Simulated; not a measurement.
## Hf under changes of volume

One of the cells (21.939 Å³/atom); the others are scaled copies at fixed shape and fractional positions:

```
CELL_PARAMETERS angstrom
4.96233 0.00000 0.00000
-2.48116 4.29750 0.00000
0.00000 0.00000 3.08623
ATOMIC_POSITIONS crystal
Hf 0.00000 0.00000 0.00000
Hf 0.33333 0.66667 0.50000
Hf 0.66667 0.33333 0.50000
```

This isn't the form of Hf at room conditions, which is hcp.

```yaml
Program: an electronic-structure code
Functional: r2SCAN
Potentials_or_basis: all-electron LAPW, scalar-relativistic
Cutoff: 247 eV (chosen from the basis error)
Basis_error_allowed: 0.002 eV/atom
k_mesh: 6 × 6 × 9
Occupations: fermi-dirac, width 0.05 eV
Spin: no spin polarisation
```

```csv
volume (Å³/atom),energy over the lowest point (meV/atom),pressure (GPa)
20.622,36.26,8.5
21.061,16.89,5.7
21.500,5.02,3.1
21.939,0.00,0.7
22.377,1.23,-1.5
22.816,8.18,-3.5
23.255,?,?
```

Task: What does the run at 23.255 Å³/atom give?

Result: Energy over the lowest point 20.35 meV/atom; pressure -5.3 GPa.

Worked out: A Birch-Murnaghan fit of order 3 (a polynomial in V^(-2/3)) to the other rows has its minimum at 22.07 Å³/atom with B0 = V·E''(V) = 112 GPa and B' = 3.5 at fixed shape and positions, which overstates the stiffness. It gives 20.36 meV/atom at 23.255 Å³/atom, against the run's 20.35, and -dE/dV = -5.3 GPa, against -5.3.

Energies are extrapolated to zero smearing.

The runs don't all hold the same shells in valence.

Timing: 7 timed runs behind this (r2SCAN single point; inputs of 3 atoms) needed 19 to 23 s of wall time each (median 20 s), on 2 threads of Arm Neoverse V2. Launch command: `dft run input.yaml --threads 2 --pin off --max-ram 8192MiB --backend cpu --events-out ev --progress --plain --runs-dir out`. The hosts were shared, so the times are rough. The program was a development build.
